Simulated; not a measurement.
NbRu, DFT, PBEsol, PAW with the program's default frozen-core files, scalar-relativistic, run on 1 thread of Arm Neoverse V2 on a shared host.

The cell is COD entry 1538200, as deposited and not checked against the literature; nothing was relaxed. The listed cell was then made from it by scaling, straining or moving an atom.

Command: `dft run input.yaml --threads 1 --pin off --max-ram 3072MiB --backend cpu --events-out ev --progress --plain --runs-dir out`

```yaml
crystal:
  lattice:
    - [2.94, 0.0, 0.0]
    - [0.0, 2.94, 0.0]
    - [0.0, 0.0, 3.38]
  atoms:
    - { symbol: Nb, position: [0.0, 0.0, 0.0] }
    - { symbol: Ru, position: [0.5, 0.5, 0.5] }
kpoints:
  mp_grid: { grid: [11, 11, 10] }
scf:
  occupations: { method: fermi_dirac, width: 0.05 }
hamiltonian:
  xc: pbesol
  pseudopotentials: { kind: paw }
output:
  forces: true
  stress: true
  eigenvalues: true
  efg: { contact_densities: true }
  write_density: true
  write_potential: true
  elf: true
  volumetric_format: npy
```

Question: How large is the problem that the program sets up?

Answer: 126 irreducible k-points, 575 plane waves at Γ, 19 bands.

Question: About how long does it take, and how much memory does it use?

Answer: 5.2 s of wall time for 6 SCF iterations, with a peak of 0.4 GiB. Times on shared machines scatter by tens of per cent.

Question: And the same cell and mesh by all-electron PAW (datasets made for this crystal), asked for forces, stress, eigenvalues, efg, on the same hardware?

Answer: 17 s, peak memory 0.67 GiB.
